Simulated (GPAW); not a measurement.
The system is Rh.

```xyz
1
Lattice="0.0000 1.8979 1.8979 1.8979 0.0000 1.8979 1.8979 1.8979 0.0000" Properties=species:S:1:pos:R:3 pbc="T T T"
Rh    0.0000    0.0000    0.0000
```

| Property | Result |
| --- | --- |
| Program | GPAW 26.7.0 |
| Task | relaxation of cell and atoms |
| Functional | PBEsol |
| Dispersion | D3(BJ) |
| Potentials or basis | PAW data sets generated in the run's folder for this functional |
| Cutoff | 600 eV |
| Basis | pw |
| k mesh | 12 × 12 × 12 |
| Occupations | fermi-dirac, width 0.05 eV |
| Spin | no spin polarisation |

At the start: pressure -8.7 GPa; volume 13.67 Å³/atom.

Task: How do energy, volume and symmetry change on relaxing?

Result: Over 3 steps the energy falls by 11.3 meV/atom and the volume is 13.27 Å³/atom (-2.9 %); space group Fm-3m (No. 225, to 0.05 Å).

Step by step:
```tsv
step	energy change (eV)	largest force (eV/Å)	pressure (GPa)	volume (Å³)
1	0.0000	0.0000	-8.67	13.67
2	-0.0113	0.0000	0.62	13.24
3	-0.0113	0.0000	-0.03	13.27
```

Final structure:
```
CELL_PARAMETERS angstrom
0.00000 1.87919 1.87919
1.87919 0.00000 1.87919
1.87919 1.87919 0.00000
ATOMIC_POSITIONS crystal
Rh 0.00000 0.00000 0.00000
```

Caveat: the real-space grid changes only in steps as the cell moves; pairwise dispersion overbinds metals, which lowers pressure and volume.

Time and hardware: the PBEsol+D3(BJ) cell relaxation behind this took 29 s of wall time on one thread of Arm Neoverse V1. The host was shared with other jobs.
